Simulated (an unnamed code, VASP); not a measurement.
**Two plane-wave programs on GaAs**

File INCAR:

```
SYSTEM = GaAs
PREC = Accurate
ENCUT = 520
EDIFF = 1E-7
ISMEAR = -1
SIGMA = 0.05
LREAL = .FALSE.
LASPH = .TRUE.
NELM = 60
ALGO = Normal
ISIF = 2
LWAVE = .FALSE.
LCHARG = .FALSE.
GGA = PS
NBANDS = 26
```

KPOINTS

```
regular mesh
0
G
  8 8 4
  0 0 0
```

The input POSCAR:

```
GaAs
1.0
    3.9667870152      0.0000000000      0.0000000000
   -1.9833935076      3.4353383265      0.0000000000
    0.0000000000      0.0000000000      6.5419057830
As Ga
2 2
Direct
    0.6666666667      0.3333333333      0.8740159000
    0.3333333333      0.6666666667      0.3740159000
    0.6666666667      0.3333333333      0.4999841000
    0.3333333333      0.6666666667      0.9999841000
```

input.yaml

```yaml
crystal:
  lattice:
    - [3.9667870152, 0.0, 0.0]
    - [-1.9833935076, 3.4353383265, 0.0]
    - [0.0, 0.0, 6.541905783]
  atoms:
    - { symbol: As, position: [0.6666666667, 0.3333333333, 0.8740159] }
    - { symbol: As, position: [0.3333333333, 0.6666666667, 0.3740159] }
    - { symbol: Ga, position: [0.6666666667, 0.3333333333, 0.4999841] }
    - { symbol: Ga, position: [0.3333333333, 0.6666666667, 0.9999841] }
hamiltonian:
  xc: pbesol
  pseudopotentials: { kind: paw }
kpoints:
  mp_grid: { grid: [8, 8, 4] }
scf:
  occupations: { method: fermi_dirac, width: 0.05 }
output:
  forces: true
  stress: true
  eigenvalues: true
```

Change from the starting cell: volume scaled by 0.98.

Alike in both runs: task single point; functional PBEsol; k mesh 8 × 8 × 4; occupations fermi-dirac, width 0.05 eV; no spin polarisation.

```csv
,VASP,unnamed code
version,VASP 6.6.1,unnamed code
potentials or method,"VASP PAW PBE potentials, release 64 (As, Ga_d)",unnamed-code PAW
plane-wave cutoff (eV),520,420
valence electrons in the cell,36,56
```

The unnamed code gave:

| Item | Value |
| --- | --- |
| gap on the k mesh at the Fermi level (eV) | 0.55 |
| least direct gap on the mesh (eV) | 0.55 |
| pressure (GPa) | 1.1 |
| largest component of the traceless stress (GPa) | 0.09 |
| rms of the force components (eV/Å) | 0.008 |

What did VASP give for the same quantities?

gap on the k mesh at the Fermi level (eV): 0.56; least direct gap on the mesh (eV): 0.56; pressure (GPa): 1.3; largest component of the traceless stress (GPa): 0.08; rms of the force components (eV/Å): 0.008.

Atom by atom the forces differ by 0.000 eV/Å (rms over components). The two sets of potentials don't hold the same shells in valence.

Caveats: the PAW data sets were made with another functional, which shifts forces and pressure a little (VASP); the PAW data sets come from PBE, with cores solved anew for the run's functional, which leaves a small shift of forces and pressure (unnamed code). A k mesh can miss the band edges.

Cost of the runs:

- unnamed code: 6.6 s of wall time on 1 thread of an Intel Xeon at 2.3 GHz, started by `dft run input.yaml --threads 1 --pin off --max-ram 3584MiB --backend cpu --events-out ev --progress --plain --runs-dir out`.

Each time is that of a single run on a shared host, so it is rough. A run may also have computed things that aren't shown. The unnamed code was a development build. These times show the scale of the cost.
